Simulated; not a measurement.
# PdPt (R-3m): further runs, part 2 of 2

The steps go on from the part before.

## (4) Relaxation of cell and atoms, PBEsol+D3(BJ)-ATM

input.yaml reads:

```yaml
crystal:
  lattice:
    - [1.3834012978, 0.7987071117, 4.5603668681]
    - [-1.3834012978, 0.7987071117, 4.5603668681]
    - [0.0, -1.5974142234, 4.5603668681]
  atoms:
    - { symbol: Pt, position: [0.5, 0.5, 0.5] }
    - { symbol: Pd, position: [0.0, 0.0, 0.0] }
hamiltonian:
  xc: pbesol
  pseudopotentials: { kind: paw }
  dispersion: d3bjatm
kpoints:
  mp_grid: { grid: [11, 11, 11] }
scf:
  occupations: { method: fermi_dirac, width: 0.05 }
output:
  forces: true
  stress: true
  eigenvalues: true
relax:
  f_tol: 0.01
  max_steps: 40
  cell: { stress_tol: 0.05 }
```

Potentials or basis: built-in PAW.

Run with:

```console
> dft run input.yaml --threads 2 --pin off --max-ram 5632MiB --backend cpu --events-out ev --progress --plain --runs-dir out
```

Standard output:

```text
Warning: RAYON_NUM_THREADS=2 ignored (pool sized by the plan → 2); use --threads N
basis.fft_grid_basis auto: the FFT boxes are laid along the combinations [[1, 0, -1], [0, 1, -1], [0, 0, 1]] of the cell's own vectors, 2.767, 2.767 and 4.832 Å long. The dense box has 20×20×36 points. Along the cell's own vectors, as sized, it would have 36×36×36, 3.24 times as many. Of the 12 symmetry operations that the crystal satisfies within crystal.symmetry.tolerance (time reversal apart; of a slab, those that keep its plane) the dense box along the cell's own vectors carries 12, and the one as laid loses 8 of those. basis.fft_grid_basis: typed keeps the cell's own vectors: state it where this run's energies or levels are differenced outside the engine with another run's, or held beside a run that keeps those vectors.
Engine: dft, aarch64-unknown-linux-gnu
Pseudopotentials: kind: paw
Pseudopotential: Pt, paw, valence charge 18, recommended cutoff 420 eV (normal), Pt.paw
Pseudopotential: Pd, paw, valence charge 18, recommended cutoff 420 eV (normal), Pd.paw
Functional definition: PBEsol
  exchange = pbesol_x
  correlation = pbesol_c
Crystal: 2 atoms, lattice volume = 30.233 Å³
Basis set: ecut = 420 eV, 591 PW (Γ), FFT grids on a1−a3, a2−a3, a3, exchange–correlation on 40×40×72 points (8 copies of the dense FFT grid, shifted against one another)
Bands: 22, of which v1, the nominal top of the filled ones, is band 18 counted from 1 (17 counted from 0)
Symmetry: 12 space group operations
Space group: R-3m (ITA 166), of the structure as read, at distance tolerance 3.1e-5 Å
k-points: 146 of 1331
Non-local potential: Pt, projectors of the file, l = 0: 3, l = 1: 2, l = 2: 2, l = 3: 1
Non-local potential: Pd, projectors of the file, l = 0: 2, l = 1: 2, l = 2: 2, l = 3: 1
PAW form: soft (Blöchl's): semilocal exchange-correlation on the pseudo side does not see the compensation charge
PAW frozen core: Pt, regenerated for the run's functional, and the local potential with it (the file was generated under x = pbe(κ = 0.804, μ = 0.2195149727645171), c = pbe(β = 0.06672455060314922))
PAW frozen core: Pd, regenerated for the run's functional, and the local potential with it (the file was generated under x = pbe(κ = 0.804, μ = 0.2195149727645171), c = pbe(β = 0.06672455060314922))
PAW one-centre angular grid: Pt, 590 points (default); XC on 64 Gauss nodes
PAW one-centre angular grid: Pd, 590 points (default); XC on 64 Gauss nodes
Initial density: superposition of atomic densities (neutral atoms: chi_scale 0, normalization atom), corrected by the library's trained network
Initial wavefunctions: pseudopotential atomic-orbital guess
Functional: x = pbesol(κ = 0.804, μ = 0.12345679012345678), c = pbesol(β = 0.046)
SCF iter   1: F=—  HF=-19291.720862 eV  |F-HF|=—  |Δ(HF+E_count)|=         —  Δρ=1.37e-2  dr2=5.68e-2  ethr=1.77e-3  ⟨swp⟩=5.7  Hψ=13295  notcnv=0
preconditioner: auto → Kerker (q_TF=auto, 2.809 Å⁻¹)  [metal: Δε(μ)=0.006 eV  Ē_g=9.390 eV  σ=0.050 eV  W_gap=0.03  n_scr=16 (ndim 8)  ℏωp=30.2 eV  f_vac=0.000  D(μ)=4.58/eV (n_scr^D=60)]
SCF iter   2: F=—  HF=-19291.712860 eV  |F-HF|=—  |Δ(HF+E_count)|=   8.00e-3  Δρ=5.44e-3  dr2=8.85e-3  ethr=1.58e-4  ⟨swp⟩=2.0  Hψ=4800  notcnv=0
SCF iter   3: F=—  HF=-19291.711050 eV  |F-HF|=—  |Δ(HF+E_count)|=   1.81e-3  Δρ=1.01e-3  dr2=2.66e-4  ethr=2.46e-5  ⟨swp⟩=2.3  Hψ=4337  notcnv=0
SCF iter   4: F=—  HF=-19291.711017 eV  |F-HF|=—  |Δ(HF+E_count)|=   3.33e-5  Δρ=2.19e-4  dr2=1.12e-5  ethr=7.38e-7  ⟨swp⟩=1.9  Hψ=4140  notcnv=0
SCF iter   5: F=—  HF=-19291.711019 eV  |F-HF|=—  |Δ(HF+E_count)|=   2.74e-6  Δρ=5.11e-5  dr2=7.65e-7  ethr=3.12e-8  ⟨swp⟩=1.0  Hψ=3222  notcnv=0
SCF iter   6: F=-19291.711019 eV  HF=-19291.711019 eV  |F-HF|=1.96e-8  |Δ(HF+E_count)|=   2.02e-8  Δρ=1.28e-5  dr2=4.58e-8  ethr=2.78e-10  ⟨swp⟩=4.5  Hψ=11430  notcnv=0
SCF 1 converged in 6 iterations: F = -19291.711019 eV  dr2 = 4.58e-8
relax step   1: F+E_penalty+E_count = -19291.71101937 eV  Δ(F+E_penalty+E_count) = +0.000e0 eV  max|allowed force component| = 3.518e-29 eV/Å  Δτ_max = 0.0000 Å  P = -11.030 GPa  Ω = 30.233 Å³  (6 SCF iters, dr2 threshold 1.00e-7 eV, accepted)
[... 90 lines left out ...]
SCF iter   2: F=-19291.762213 eV  HF=-19291.762213 eV  |F-HF|=7.28e-12  |Δ(HF+E_count)|=   3.97e-6  Δρ=2.59e-7  dr2=7.27e-12  ethr=1.00e-12  ⟨swp⟩=2.6  Hψ=6265  notcnv=0
iter 3 did not close the SCF: its close was put off for the readings that it lacked (scf_convergence_deferred on its scf_iter line)
SCF iter   3: F=-19291.762213 eV  HF=-19291.762213 eV  |F-HF|=3.64e-12  |Δ(HF+E_count)|=    0.00e0  Δρ=1.46e-7  dr2=1.68e-12  ethr=1.00e-12  ⟨swp⟩=1.0  Hψ=3212  notcnv=0
iter 4 did not close the SCF: its close was put off for the readings that it lacked (scf_convergence_deferred on its scf_iter line)
SCF iter   4: F=-19291.762213 eV  HF=-19291.762213 eV  |F-HF|=7.28e-12  |Δ(HF+E_count)|=    0.00e0  Δρ=1.24e-8  dr2=8.85e-15  ethr=1.00e-12  ⟨swp⟩=1.0  Hψ=3212  notcnv=0
iter 5 did not close the SCF: its close was put off for the readings that it lacked (scf_convergence_deferred on its scf_iter line)
SCF iter   5: F=-19291.762213 eV  HF=-19291.762213 eV  |F-HF|=0.00e0  |Δ(HF+E_count)|=  7.28e-12  Δρ=3.22e-9  dr2=7.51e-16  ethr=1.00e-12  ⟨swp⟩=1.0  Hψ=3212  notcnv=0
SCF iter   6: F=-19291.762213 eV  HF=-19291.762213 eV  |F-HF|=3.64e-12  |Δ(HF+E_count)|=  7.28e-12  Δρ=4.26e-10  dr2=3.09e-17  ethr=1.00e-12  ⟨swp⟩=1.9  Hψ=7824  notcnv=0
SCF 8 converged in 6 iterations: F = -19291.762213 eV  dr2 = 3.09e-17
relax step   8: F+E_penalty+E_count = -19291.76221273 eV  Δ(F+E_penalty+E_count) = -1.216e-6 eV  max|allowed force component| = 3.324e-28 eV/Å  Δτ_max = 0.0000 Å  P = +0.000 GPa  Ω = 28.852 Å³  stress off target by 1.17e-4 GPa  SCF on the basis re-selected at this cell (its energy is not comparable with the rows above)  (6 SCF iters)
basis re-selected at this cell: Δ(F+E_penalty+E_count) = -1.216e-6 eV, ΔP = -0.000 GPa vs the last step (what re-selecting the basis moved, of the pressure what is left beyond the Pulay correction that the steps carried, after the strain that the cell walked since its last selection, with what the two solves' SCF thresholds leave and, on support functions, any second-order correction that the steps lacked; it is no measure of the basis error at this ecutwfc). This SCF's stress stands 1.17e-4 GPa from its target on what of the cell is left free (relax.cell.stress_tol is 5.00e-2 GPa) and its largest allowed force component is 3.32e-28 eV/Å (relax.f_tol is 1.00e-2 eV/Å): within both
SCF converged after 6 iterations
Free energy (F): -19291.762213 eV
Harris-Foulkes:  -19291.762213 eV  (|F-HF|=3.64e-12)
Internal energy: -19291.729503 eV  (E = F + TS)
E sigma→0 (E₀):  -19291.745858 eV
Entropy (-TS):   -0.032710 eV (-16.355 meV/atom)
Fermi energy:    22.381644 eV
--- Per-component energies (eV) ---
  E_band       = -241.160631
  E_kinetic    = 1152.855601
  E_local      = -3120.188212  (includes V_loc(G=0)·N_el)
  E_nonlocal   = 421.930659
  E_hartree    = 1219.884624
  E_xc         = -429.028857
  E_vxc        = -514.929053  (∫ρ·V_xc dr)
  E_paw        = -13001.117578  (= ΣΔE_a)
  E_vpaw       = -620.599262  (= ΣTr[D̂ρ^β])
  E_aug_tail   = 0.000389  (compensation charges beyond the density's cutoff)
  E_ewald      = -5535.441363
  E_disp       = -1.214271  (pairwise vdW)
  E_core_change = 0.589505  (= ΣΔE_core)
  E_smearing   = -0.032710  (= −TS)
  E_closure    = 0.000000  (closes the sum)
  Σ components = -19291.762213   (vs F -19291.762213, Δ=0.00e0)
--- Forces (eV/Å), atoms counted from 1 ---
  atom   1  Pt     0.00000000     0.00000000     0.00000000
  atom   2  Pd    -0.00000000     0.00000000     0.00000000
  max |Σ_I F_I| component: 6.82e-28 eV/Å
--- Stress (GPa, compression-positive) ---
        0.000117       0.000000      -0.000000
        0.000000       0.000117      -0.000000
       -0.000000      -0.000000       0.000018
  P = ⅓ Tr σ = 0.0001 GPa (0.001 kbar)
--- Band table (eV; the first three rows and the last of 146) ---
  k-point 0: bands = ["-76.1311", "-61.8790", "-30.2941", "-30.1236", "-30.1236", "-27.6868", "-27.4121", "-27.4121", "13.0237", "15.9308", "18.6116", "18.6116", "18.9711", "19.1288", "19.1288", "20.9201", "20.9201", "22.4369", "22.4369", "22.5079", "29.3360", "37.2880"]
  k-point 1: bands = ["-76.1289", "-61.8758", "-30.2881", "-30.1577", "-30.1319", "-27.6853", "-27.4397", "-27.4188", "13.3363", "16.1587", "18.4338", "18.8129", "18.9464", "19.1020", "19.2638", "20.7630", "20.9104", "20.9614", "22.3391", "24.2827", "29.3446", "37.7377"]
  k-point 2: bands = ["-76.1231", "-61.8673", "-30.2718", "-30.2485", "-30.1542", "-27.6815", "-27.5133", "-27.4369", "14.2016", "16.7407", "18.0454", "18.5109", "19.3094", "19.3882", "19.6663", "19.7213", "20.4531", "21.1341", "22.0851", "26.0510", "29.6110", "37.4964"]
  k-point 145: bands = ["-76.1289", "-61.8759", "-30.2684", "-30.1580", "-30.1316", "-27.7105", "-27.4395", "-27.4194", "14.4493", "16.5684", "18.2262", "18.4193", "19.0380", "19.1694", "19.5466", "19.7532", "20.6337", "20.8382", "21.4615", "21.8146", "36.2676", "37.1931"]
--- Relaxed structure (6 steps of the walk, 5 accepted, 2 SCFs on fresh bases) ---
  F+E_penalty+E_count = -19291.76221273 eV   max|allowed force component| = 3.324e-28 eV/Å   (the final SCF, on the basis selected at the relaxed cell)
  cell:  # Å, volume = 28.8524 Å³
    - [1.3668912661744246, 0.789175040478753, 4.457830643788184]
    - [-1.3668912661744246, 0.789175040478753, 4.457830643788184]
    - [-1.5621003581631475e-34, -1.5783500809575053, 4.457830643788184]
  atoms:
    - { symbol: Pt, position: [0.4999999999999999, 0.4999999999999999, 0.5] }
    - { symbol: Pd, position: [-1.3842183841768244e-35, -2.2407662136582163e-36, 2.0056473581426487e-36] }
```

It took 20 s on 2 threads of Arm Neoverse V2, shared host; peak memory 0.39 GiB.

What came out:

```
Free energy                            : -19291.7622 eV
Relaxed volume                         : 14.43 Å³/atom
Relaxed cell                           : a = 4.729 Å, b = 4.729 Å, c = 4.729 Å, α = 33.60°, β = 33.60°, γ = 33.60°
Space group after relaxing (to 0.05 Å) : R-3m (No. 166)
Energy gained by relaxing              : 25.6 meV/atom
Ionic steps                            : 7
Pressure after relaxing                : 0.0 GPa
Band gap on the k mesh                 : none (metal or under the smearing width)
```

Step by step:
```csv
step,energy change (eV),largest force (eV/Å),volume (Å³)
1,0.0000,0.0000,30.23
2,-0.0503,0.0000,29.05
3,-0.0517,0.0000,28.82
4,-0.0518,0.0000,28.85
5,-0.0512,0.0000,28.85
6,-0.0512,0.0000,28.85
7,-0.0512,0.0000,28.85
```

Final structure:
```
CELL_PARAMETERS angstrom
1.36689 0.78918 4.45783
-1.36689 0.78918 4.45783
0.00000 -1.57835 4.45783
ATOMIC_POSITIONS crystal
Pt 0.50000 0.50000 0.50000
Pd 0.00000 0.00000 0.00000
```

Caveat: the plane-wave basis is chosen anew once the cell has moved, so the energies of steps on either side of that aren't comparable; pairwise dispersion overbinds metals, which lowers pressure and volume; the PAW data sets come from PBE, with cores solved anew for the run's functional, which leaves a small shift of forces and pressure.

## (5) Relaxation of cell and atoms, PBEsol+D4

Changes to input.yaml since step 4:

```diff
@@ -11,3 +11,3 @@
   pseudopotentials: { kind: paw }
-  dispersion: d3bjatm
+  dispersion: d4
 kpoints:
```

Potentials or basis: built-in PAW.

Run with:

```console
> dft run input.yaml --threads 2 --pin off --max-ram 5632MiB --backend cpu --events-out ev --progress --plain --runs-dir out
```

Standard output:

```text
Warning: RAYON_NUM_THREADS=2 ignored (pool sized by the plan → 2); use --threads N
basis.fft_grid_basis auto: the FFT boxes are laid along the combinations [[1, 0, -1], [0, 1, -1], [0, 0, 1]] of the cell's own vectors, 2.767, 2.767 and 4.832 Å long. The dense box has 20×20×36 points. Along the cell's own vectors, as sized, it would have 36×36×36, 3.24 times as many. Of the 12 symmetry operations that the crystal satisfies within crystal.symmetry.tolerance (time reversal apart; of a slab, those that keep its plane) the dense box along the cell's own vectors carries 12, and the one as laid loses 8 of those. basis.fft_grid_basis: typed keeps the cell's own vectors: state it where this run's energies or levels are differenced outside the engine with another run's, or held beside a run that keeps those vectors.
[... 7 set-up lines as earlier in the session ...]
Crystal: 2 atoms, lattice volume = 30.233 Å³
Basis set: ecut = 420 eV, 591 PW (Γ), FFT grids on a1−a3, a2−a3, a3, exchange–correlation on 40×40×72 points (8 copies of the dense FFT grid, shifted against one another)
Bands: 22, of which v1, the nominal top of the filled ones, is band 18 counted from 1 (17 counted from 0)
[... 2 set-up lines as earlier in the session ...]
k-points: 146 of 1331
[... 10 set-up lines as earlier in the session ...]
SCF iter   1: F=—  HF=-19291.292092 eV  |F-HF|=—  |Δ(HF+E_count)|=         —  Δρ=1.37e-2  dr2=5.68e-2  ethr=1.77e-3  ⟨swp⟩=5.7  Hψ=13295  notcnv=0
preconditioner: auto → Kerker (q_TF=auto, 2.809 Å⁻¹)  [metal: Δε(μ)=0.006 eV  Ē_g=9.390 eV  σ=0.050 eV  W_gap=0.03  n_scr=16 (ndim 8)  ℏωp=30.2 eV  f_vac=0.000  D(μ)=4.58/eV (n_scr^D=60)]
[... 98 lines left out ...]
Free energy (F): -19291.320347 eV
Harris-Foulkes:  -19291.320347 eV  (|F-HF|=3.64e-12)
Internal energy: -19291.287341 eV  (E = F + TS)
E sigma→0 (E₀):  -19291.303844 eV
Entropy (-TS):   -0.033006 eV (-16.503 meV/atom)
Fermi energy:    22.192791 eV
--- Per-component energies (eV) ---
  E_band       = -246.966593
  E_kinetic    = 1152.401737
  E_local      = -3137.451273  (includes V_loc(G=0)·N_el)
  E_nonlocal   = 421.938992
  E_hartree    = 1225.680798
  E_xc         = -428.836516
  E_vxc        = -514.673127  (∫ρ·V_xc dr)
  E_paw        = -13001.083549  (= ΣΔE_a)
  E_vpaw       = -620.544916  (= ΣTr[D̂ρ^β])
  E_aug_tail   = 0.000398  (compensation charges beyond the density's cutoff)
  E_ewald      = -5523.760499
  E_disp       = -0.766934  (pairwise vdW)
  E_core_change = 0.589505  (= ΣΔE_core)
  E_smearing   = -0.033006  (= −TS)
  E_closure    = 0.000000  (closes the sum)
  Σ components = -19291.320347   (vs F -19291.320347, Δ=0.00e0)
--- Forces (eV/Å), atoms counted from 1 ---
  atom   1  Pt     0.00000000     0.00000000    -0.00000000
  atom   2  Pd    -0.00000000     0.00000000     0.00000000
  max |Σ_I F_I| component: 1.35e-28 eV/Å
--- Stress (GPa, compression-positive) ---
        0.016655       0.000000       0.000000
        0.000000       0.016655      -0.000000
        0.000000      -0.000000       0.019797
  P = ⅓ Tr σ = 0.0177 GPa (0.177 kbar)
--- Band table (eV; the first three rows and the last of 146) ---
  k-point 0: bands = ["-76.2981", "-62.0470", "-30.4589", "-30.2937", "-30.2937", "-27.8548", "-27.5837", "-27.5837", "12.8991", "15.8008", "18.4598", "18.4598", "18.8218", "18.9713", "18.9713", "20.7460", "20.7460", "22.2477", "22.2477", "22.3443", "29.1043", "37.1064"]
  k-point 1: bands = ["-76.2960", "-62.0439", "-30.4530", "-30.3270", "-30.3019", "-27.8533", "-27.6106", "-27.5903", "13.2095", "16.0267", "18.2844", "18.6588", "18.7920", "18.9502", "19.1050", "20.5913", "20.7446", "20.7872", "22.1511", "24.0941", "29.1146", "37.5473"]
  k-point 2: bands = ["-76.2904", "-62.0357", "-30.4372", "-30.4155", "-30.3235", "-27.8495", "-27.6823", "-27.6079", "14.0694", "16.6042", "17.9008", "18.3614", "19.1489", "19.2332", "19.5039", "19.5642", "20.2862", "20.9588", "21.8999", "25.8501", "29.3847", "37.2571"]
  k-point 145: bands = ["-76.2960", "-62.0440", "-30.4342", "-30.3272", "-30.3016", "-27.8775", "-27.6104", "-27.5908", "14.3201", "16.4271", "18.0798", "18.2712", "18.8856", "19.0137", "19.3889", "19.5925", "20.4606", "20.6640", "21.2801", "21.6307", "36.0474", "36.9674"]
--- Relaxed structure (6 steps of the walk, 5 accepted, 1 SCFs on fresh bases) ---
  F+E_penalty+E_count = -19291.32034678 eV   max|allowed force component| = 6.732e-29 eV/Å   (the final SCF, on the basis selected at the relaxed cell)
  cell:  # Å, volume = 29.0358 Å³
    - [1.3700808891671201, 0.7910165701721991, 4.465302797956049]
    - [-1.3700808891671201, 0.7910165701721991, 4.465302797956049]
    - [-1.2307329751623649e-33, -1.5820331403443975, 4.465302797956049]
  atoms:
    - { symbol: Pt, position: [0.5, 0.5, 0.5] }
    - { symbol: Pd, position: [-1.2073982116548558e-35, 3.0706245387107146e-35, 9.316131635279297e-36] }
```

Wall time 18 s (2 threads of Arm Neoverse V2, shared host); peak memory 0.38 GiB.

What came out:

```yaml
Free_energy: -19291.3203 eV
Relaxed_volume: 14.52 Å³/atom
Relaxed_cell: a = 4.737 Å, b = 4.737 Å, c = 4.737 Å, α = 33.62°, β = 33.62°, γ = 33.62°
Space_group_after_relaxing_to_0.05_Å: R-3m (No. 166)
Energy_gained_by_relaxing: 19.0 meV/atom
Ionic_steps: 6
Pressure_after_relaxing: 0.0 GPa
Band_gap_on_the_k_mesh: none (metal or under the smearing width)
```

The path:
| step | energy change (eV) | largest force (eV/Å) | volume (Å³) |
| --- | --- | --- | --- |
| 1 | 0.0000 | 0.0000 | 30.23 |
| 2 | -0.0376 | 0.0000 | 29.18 |
| 3 | -0.0385 | 0.0000 | 29.01 |
| 4 | -0.0386 | 0.0000 | 29.03 |
| 5 | -0.0386 | 0.0000 | 29.04 |
| 6 | -0.0381 | 0.0000 | 29.04 |

Final structure:
```
Pt Pd
1.0
     1.37008    0.79102    4.46530
    -1.37008    0.79102    4.46530
     0.00000   -1.58203    4.46530
Pt Pd
1 1
Direct
  0.50000 0.50000 0.50000
  0.00000 0.00000 0.00000
```

Caveat: the plane-wave basis is chosen anew once the cell has moved, so the energies of steps on either side of that aren't comparable; pairwise dispersion overbinds metals, which lowers pressure and volume; the PAW data sets come from PBE, with cores solved anew for the run's functional, which leaves a small shift of forces and pressure. Spin-orbit coupling is left out, which matters for the levels of Pt.

## (6) Overview

```csv
level,gap on the mesh (eV),pressure (GPa),relaxed volume (Å³/atom)
PBEsol,none,0.0,14.74
PBEsol+D3(BJ),none,0.0,14.30
PBEsol+D3(BJ)-ATM,none,0.0,14.43
PBEsol+D4,none,0.0,14.52
```

Alike in all rows: task relaxation of cell and atoms; potentials or basis built-in PAW; no spin polarisation; cell relaxed; k mesh 11 × 11 × 11; cutoff (eV) 420; smearing fermi-dirac 0.05 eV.

Caveats: the plane-wave basis is chosen anew once the cell has moved, so the energies of steps on either side of that aren't comparable; the PAW data sets come from PBE, with cores solved anew for the run's functional, which leaves a small shift of forces and pressure; pairwise dispersion overbinds metals, which lowers pressure and volume (some runs).

Total energies depend on the potentials used, so only differences within one code and one set of settings carry meaning.
